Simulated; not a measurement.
Fe2O3 (Hematite):

```xyz
10
Lattice="2.5190 1.4543 4.5907 -2.5190 1.4543 4.5907 0.0000 -2.9087 4.5907" Properties=species:S:1:pos:R:3 pbc="T T T"
Fe    0.0000    0.0000    4.8932
Fe    0.0000    0.0000    1.9928
Fe    0.0000    0.0000    8.8788
Fe    0.0000    0.0000   11.7792
O     0.7706   -1.5740    8.0337
O    -1.7484    0.1197    8.0337
O     0.9779    1.4543    8.0337
O    -0.7706    1.5740    5.7383
O     1.7484   -0.1197    5.7383
O    -0.9779   -1.4543    5.7383
```

A run of the program on this cell left the log below. Logs are shortened: lines on timing, memory, paths and dates and some standing lists are left out, and cuts for length are marked.

```text
Warning: RAYON_NUM_THREADS=4 ignored (pool sized by the plan → 4); use --threads N
Engine: dft, x86_64-unknown-linux-gnu
Pseudopotentials: kind: paw
Pseudopotential: Fe, paw, valence charge 16, recommended cutoff 420 eV (normal), Fe.paw
Pseudopotential: O, paw, valence charge 6, recommended cutoff 420 eV (normal), O.paw
Functional definition: PBE
  parameter kappa = 0.804
  parameter beta = 0.06672455060314922
  exchange = pbe_x(kappa = kappa, mu = beta*pi^2/3)
  correlation = pbe_c(beta = beta)
[... 72 lines left out ...]
  E_closure    = -0.000000  (closes the sum)
  Σ components = -21322.578315   (vs F -21322.578315, Δ=0.00e0)
--- Forces (eV/Å), atoms counted from 1 ---
  atom   1  Fe    -0.00000000    -0.00000000    -0.87313155
  atom   2  Fe    -0.00000000     0.00000000     0.87313155
  atom   3  Fe     0.00000000     0.00000000     0.87313155
  atom   4  Fe     0.00000000    -0.00000000    -0.87313155
  atom   5  O      0.06285632     0.10887035    -0.00000000
  atom   6  O      0.06285632    -0.10887035     0.00000000
  atom   7  O     -0.12571265     0.00000000     0.00000000
  atom   8  O     -0.06285632    -0.10887035     0.00000000
  atom   9  O     -0.06285632     0.10887035    -0.00000000
  atom  10  O      0.12571265    -0.00000000     0.00000000
  max |Σ_I F_I| component: 2.24e-16 eV/Å
--- Stress (GPa, compression-positive) ---
       -3.909195       0.000000       0.000000
       -0.000000      -3.909195      -0.000000
        0.000000      -0.000000      -4.236646
  P = ⅓ Tr σ = -4.0183 GPa (-40.183 kbar)
--- Band table (eV; the first three rows and the last of 88) ---
  k-point 0 ↑: bands = ["-78.4536", "-78.4509", "-78.4494", "-78.4471", "-44.5114", "-44.5045", "-44.4811", "-44.4805", "-44.4637", "-44.4637", "-44.4614", "-44.4614", "-44.4403", "-44.4403", "-44.4355", "-44.4355", "-8.6234", "-7.1090", "-7.0267", "-7.0267", "-7.0019", "-7.0019", "3.7750", "4.7450", "4.7450", "4.7827", "4.7827", "4.8411", "5.5376", "5.5376", "5.6837", "5.8358", "5.8358", "6.7103", "7.0020", "7.0020", "7.2683", "7.6775", "7.8442", "7.8442", "8.1910", "8.1910", "8.3928", "8.4959", "8.4959", "8.5540", "8.5915", "8.5915", "9.2729", "9.8626", "9.8626", "10.0855", "10.4192", "10.4192", "10.8342", "10.8342", "11.7194", "11.7194", "12.2724", "12.2724", "15.2795", "19.2719", "21.3850", "21.9030", "22.5734", "22.6207", "22.6207", "23.1491"]
  k-point 1 ↑: bands = ["-78.4533", "-78.4508", "-78.4495", "-78.4473", "-44.5111", "-44.5047", "-44.4813", "-44.4809", "-44.4637", "-44.4635", "-44.4617", "-44.4603", "-44.4399", "-44.4397", "-44.4375", "-44.4354", "-8.5470", "-7.1507", "-7.0556", "-7.0436", "-7.0177", "-6.9987", "3.8442", "4.6077", "4.6781", "4.8125", "4.8154", "4.8695", "5.5347", "5.5752", "5.6789", "5.7873", "5.9420", "6.6554", "6.8551", "7.1306", "7.3966", "7.6844", "7.7676", "7.9498", "8.1516", "8.2451", "8.3298", "8.4483", "8.5276", "8.5525", "8.6230", "8.7680", "9.2307", "9.7418", "9.7597", "9.9732", "10.4149", "10.4804", "10.8811", "10.9556", "11.6851", "11.7081", "12.1284", "12.1618", "15.6817", "19.5938", "21.0856", "21.3853", "21.8940", "22.1090", "22.9632", "23.0406"]
  k-point 2 ↑: bands = ["-78.4527", "-78.4506", "-78.4497", "-78.4479", "-44.5099", "-44.5053", "-44.4819", "-44.4819", "-44.4639", "-44.4638", "-44.4611", "-44.4563", "-44.4423", "-44.4398", "-44.4381", "-44.4354", "-8.3312", "-7.3487", "-7.0714", "-7.0705", "-7.0417", "-7.0041", "3.9766", "4.5047", "4.5765", "4.7917", "4.8706", "4.9588", "5.4771", "5.6019", "5.6113", "5.9283", "6.1566", "6.4139", "6.7866", "7.0860", "7.5076", "7.6155", "7.7601", "7.8110", "8.1467", "8.1614", "8.4733", "8.5619", "8.6410", "8.6973", "8.8320", "9.0004", "9.1220", "9.4258", "9.5334", "9.7938", "10.5560", "10.5996", "11.0010", "11.1836", "11.5827", "11.6074", "11.8217", "11.8903", "16.6705", "20.1661", "20.4760", "20.6479", "21.0444", "21.8995", "22.9767", "23.2691"]
  k-point 43 ↓: bands = ["-74.7377", "-74.7375", "-74.7333", "-74.7331", "-40.8809", "-40.8794", "-40.8746", "-40.8731", "-40.8494", "-40.8480", "-40.8458", "-40.8436", "-40.8103", "-40.8095", "-40.7844", "-40.7841", "-7.6252", "-7.5219", "-6.7718", "-6.7280", "-6.6736", "-6.6444", "5.2140", "5.2976", "5.5786", "5.6799", "6.0478", "6.1176", "6.1582", "6.3267", "6.5975", "6.6761", "6.8345", "6.8881", "7.9594", "8.0588", "8.2644", "8.3861", "8.5470", "8.7173", "11.4632", "11.4662", "11.5288", "11.5547", "11.7375", "11.8349", "11.8772", "11.9438", "11.9966", "12.0659", "12.2636", "12.3268", "13.1258", "13.2083", "13.3769", "13.4919", "13.7711", "13.9284", "14.1488", "14.2072", "18.5499", "18.8343", "22.1064", "22.3461", "22.7345", "23.1526", "23.3842", "23.9090"]
```

**Question.** What input gives this log?

**Answer.** Single point with PBE, collinear spin, ferromagnetic start. The files as run (others can give the same):

input.yaml
```yaml
crystal:
  lattice:
    - [2.519, 1.4543453281, 4.5906666667]
    - [-2.519, 1.4543453281, 4.5906666667]
    - [0.0, -2.9086906562, 4.5906666667]
  atoms:
    - { symbol: Fe, position: [0.3553, 0.3553, 0.3553], spin: 3.0 }
    - { symbol: Fe, position: [0.1447, 0.1447, 0.1447], spin: 3.0 }
    - { symbol: Fe, position: [0.6447, 0.6447, 0.6447], spin: 3.0 }
    - { symbol: Fe, position: [0.8553, 0.8553, 0.8553], spin: 3.0 }
    - { symbol: O, position: [0.5559, 0.25, 0.9441] }
    - { symbol: O, position: [0.25, 0.9441, 0.5559] }
    - { symbol: O, position: [0.9441, 0.5559, 0.25] }
    - { symbol: O, position: [0.4441, 0.75, 0.0559] }
    - { symbol: O, position: [0.75, 0.0559, 0.4441] }
    - { symbol: O, position: [0.0559, 0.4441, 0.75] }
hamiltonian:
  xc: pbe
  pseudopotentials: { kind: paw }
magnetization:
  spin_polarized: true
kpoints:
  mp_grid: { grid: [7, 7, 7] }
scf:
  occupations: { method: fermi_dirac, width: 0.05 }
output:
  forces: true
  stress: true
  eigenvalues: true
```

Potentials or basis: built-in PAW.
The run is started by
```console
$ dft run input.yaml --threads 4 --pin off --max-ram 11264MiB --backend cpu --events-out ev --progress --plain --runs-dir out
```

Caveat: the magnetic or orbital state may not be the lowest; the pressure holds a Pulay correction of +0.7 GPa for the finite cutoff; semilocal functionals often make such compounds metallic where correlation or magnetic order opens a gap, which also shifts bond lengths; only a ferromagnetic start was run, and an antiferromagnetic order may lie lower in energy.

A run of the PBE single point behind this (10 atoms in its input) needed 49 s of wall time on 4 threads of Intel Xeon Platinum 8259CL (Skylake/Cascade Lake), with a peak memory of 2.1 GiB. The host was shared, and the program was a development build.
